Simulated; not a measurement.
**Sr2PdO3 at several levels of theory**

One geometry, relaxed with PBE, and single points on it; plane waves with PAW potentials, scalar-relativistic unless the row names spin-orbit coupling. No spin polarisation. Meshes are on the primitive cell of 6 atoms. Gaps are the least over mesh and band path; pressure is positive in compression. Smearing is Gaussian, 0.01 eV.

```cif
data_structure
_symmetry_space_group_name_H-M 'P 1'
_symmetry_Int_Tables_number 1
_cell_length_a 6.9731
_cell_length_b 6.9731
_cell_length_c 6.9731
_cell_angle_alpha 150.268
_cell_angle_beta 146.412
_cell_angle_gamma 45.461
_cell_volume 92.73
loop_
_atom_site_label
_atom_site_type_symbol
_atom_site_fract_x
_atom_site_fract_y
_atom_site_fract_z
_atom_site_occupancy
Sr1 Sr 0.35296 0.35296 0.00000 1
Sr2 Sr 0.64704 0.64704 0.00000 1
Pd1 Pd 0.00000 0.00000 0.00000 1
O1 O 0.50000 0.00000 0.50000 1
O2 O 0.16051 0.16051 0.00000 1
O3 O 0.83949 0.83949 0.00000 1
```

```
level cutoff (eV) k mesh gap (eV) pressure (GPa) rough cost with bands (core-min)
  PBE          420  14×14×14      0.21             0.0                                 3
```

Q: What do r2SCAN, PBEsol give on the same cell?

A:
```json
{"level": "r2SCAN", "cutoff (eV)": "500", "k mesh": "14×14×14", "gap (eV)": "0.54", "pressure (GPa)": "-2.7", "rough cost with bands (core-min)": "7"}
{"level": "PBEsol", "cutoff (eV)": "420", "k mesh": "14×14×14", "gap (eV)": "0.13", "pressure (GPa)": "-5.1", "rough cost with bands (core-min)": "3"}
```

Hardware used for the timed runs behind this: one thread of Intel Xeon 6975P-C (Granite Rapids). The hosts were shared with other jobs. The program was a development build.
